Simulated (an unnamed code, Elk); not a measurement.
# Do Elk and the unnamed code agree on CsI (Fm-3m)?

```
CELL_PARAMETERS angstrom
0.00000 3.90508 3.90508
3.90508 0.00000 3.90508
3.90508 3.90508 0.00000
ATOMIC_POSITIONS crystal
Cs 0.00000 0.00000 0.00000
I 0.50000 0.50000 0.50000
```

Cell and positions are as listed in the database, not relaxed. Both programs use LDA, scalar-relativistic bands, a 6×6×6 mesh for the density and a 12×12×12 mesh for the levels. Elk 11.2.3 with local patches: APW+lo, RKmax 7.5, extra and conduction local orbitals on the fine mesh. The unnamed code: LAPW with a basis error target of 1 meV/atom.

(1) Elk gives a gap of 3.540 eV and a least direct gap of 3.540 eV on the mesh. What does the unnamed code give?

(2) How do the interband spectra along x compare, as means of ε₂ over windows of 3 eV (independent particles; Gaussian lines of σ = 0.15 eV in the unnamed code, Lorentzian lines of half width 0.14 eV in Elk)?

(3) How do the band masses at Γ compare (mₑ, negative for holes; Cartesian directions; Elk from fits to levels on short lines; the unnamed code from band slopes)?

Answers

(1) 3.539 and 3.539 eV: differences of -1 and -1 meV.

(2) 

```csv
window (eV),Elk,unnamed code,unnamed code/Elk
3 to 6,1.89,1.96,1.04
6 to 9,2.79,2.86,1.02
9 to 12,1.43,1.42,0.99
12 to 15,1.94,1.99,1.02
15 to 18,0.82,0.83,1.00
18 to 21,0.29,0.28,0.95
21 to 24,0.20,0.19,0.98
```

Lorentzian tails move some weight between windows, most of all next to a gap or a strong peak.

(3) 

```csv
side,direction,branch from the edge,Elk,unnamed code
valence,100,3,-0.469,-0.465
conduction,100,1,0.336,0.336
valence,110,2,-1.51,-1.51
conduction,110,1,0.336,0.336
valence,111,2,-2,-2
valence,111,1,-2,-2
conduction,111,1,0.336,0.336
```

Further branches (5) aren't compared: Elk's levels there step or bend so that two fits differ by over 2.5 %, or its lines don't pass them; those are likely the poorer matches.

Keep in mind: no spin-orbit coupling on heavy atoms; semilocal gaps are low, and what follows the gap (onsets, screening, light masses) shifts with it; without spin-orbit coupling, bands that meet at the valence top are not the light and heavy holes of experiment.

Cost (inputs of 2 atoms): wall time, on one thread of Intel Xeon Platinum 8375C (Ice Lake): LDA band structure in the unnamed code, 71 s. The times give a sense of scale. The hosts were shared, and the unnamed code was a development build.
